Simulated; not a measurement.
A plane-wave DFT run (scalar-relativistic PAW potentials unless the input names others): input and command.

```yaml
crystal:
  lattice:
    - [6.152131767, 0.0, 0.0]
    - [-2.7848727352, 5.4857277664, 0.0]
    - [0.0, 0.0, 4.3255368721]
  atoms:
    - { symbol: Ti, position: [0.1666666667, 0.3333333333, 0.25] }
    - { symbol: Ti, position: [0.6666666667, 0.3333333333, 0.25] }
    - { symbol: Ti, position: [0.1666666667, 0.8333333333, 0.25] }
    - { symbol: Ti, position: [0.6666666667, 0.8333333333, 0.25] }
    - { symbol: Ti, position: [0.8333333333, 0.1666666667, 0.75] }
    - { symbol: Ti, position: [0.3333333333, 0.1666666667, 0.75] }
    - { symbol: Ti, position: [0.8333333333, 0.6666666667, 0.75] }
    - { symbol: Ti, position: [0.3333333333, 0.6666666667, 0.75] }
basis:
  ecutwfc: 420
kpoints:
  mp_grid: { grid: [7, 7, 8] }
hamiltonian:
  xc: pbe
  pseudopotentials: { kind: nc }
scf:
  occupations: { method: gaussian, width: 0.1 }
  max_iter: 50
output:
  forces: true
  eigenvalues: true
  stress: true
relax:
  adjacent_minimum: "off"
  f_tol: 0.01
  max_steps: 50
  cell: { fix: [a, b, gamma], stress_tol: 0.1 }
magnetization:
  spin_polarized: true
  spin_orbit: true
```

```bash
dft run input.yaml --threads 8 --pin off --max-ram 20480MiB --backend cpu --events-out ev --progress --plain --runs-dir out
```

Question: What is wrong with this input?

Answer: The program refuses it, because of spin-orbit coupling on scalar files and without noncollinear: true (magnetization: not typed → {"spin_polarized": true, "spin_orbit": true}; hamiltonian.pseudopotentials: not typed → {"kind": "nc"}). Without those keys it is accepted.

Abridged log:
```
Error: 2 input errors — fix all and re-run
  1. inconsistent input (magnetization.spin_orbit, magnetization.noncollinear): true requires noncollinear: true — spin–orbit coupling acts on 2-spinor wavefunctions; set both flags
  2. inconsistent input (magnetization.spin_orbit, hamiltonian.pseudopotentials.kind): true requires a fully-relativistic hamiltonian.pseudopotentials.kind (nc_fr or paw_fr), or kind: all_electron without datasets and paw, which then solves Dirac's equation on LAPW. paw_fr resolves this project's PAW files (source: dft) by j as it reads them
```